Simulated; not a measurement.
## Hf$_{2}$N (P4_2/mnm), one atom moved along a line

The calculation used an electronic-structure code, DFT PBEsol, scalar-relativistic, plane waves, PAW. Cutoff 420 eV, Γ-centred 10×10×14 k-points, Gaussian smearing of 0.15 eV. Spin–orbit coupling is left out, which can shift energies with elements as heavy as these. No spin polarisation. Energies are free energies at this smearing, counted from the undisturbed cell; pressure is positive in compression.

Zero of the scan (relaxed at this level; it needn't be the usual structure):

```
Hf N
1.0
     5.29554    0.00000    0.00000
     0.00000    5.29554    0.00000
     0.00000    0.00000    3.22745
Hf N
4 2
Cartesian
  1.5646 1.5646 0.0000
  3.7309 3.7309 0.0000
  4.2124 1.0831 1.6137
  1.0831 4.2124 1.6137
  0.0000 0.0000 0.0000
  2.6478 2.6478 1.6137
```

Atom 5 (N) is moved by x along the Cartesian unit vector (0.000, 0.000, -1.000); the cell and all other atoms stay fixed. The cell is metallic on the mesh throughout.

```tsv
x (Å)	ΔE (meV/cell)
-0.2000	314.9
-0.1200	113.6
-0.0400	12.6
0.0000	0.0
0.0800	50.5
0.1600	201.8
0.1800	255.3
```

Question: Predict the pressure (GPa) at each point.

Answer:
```tsv
x (Å)	pressure (GPa)
-0.2000	1.6
-0.1200	0.6
-0.0400	0.1
0.0000	0.0
0.0800	0.2
0.1600	1.0
0.1800	1.3
```

Run times: 7 of the runs behind this (PBEsol single point; inputs of 6 atoms) took 22 to 47 s of wall time each (median 46 s), on 1 to 2 threads of AMD EPYC 9R45 (Zen 5) or Intel Xeon Platinum 8488C (Sapphire Rapids). The hosts were shared, and the program was a development build.
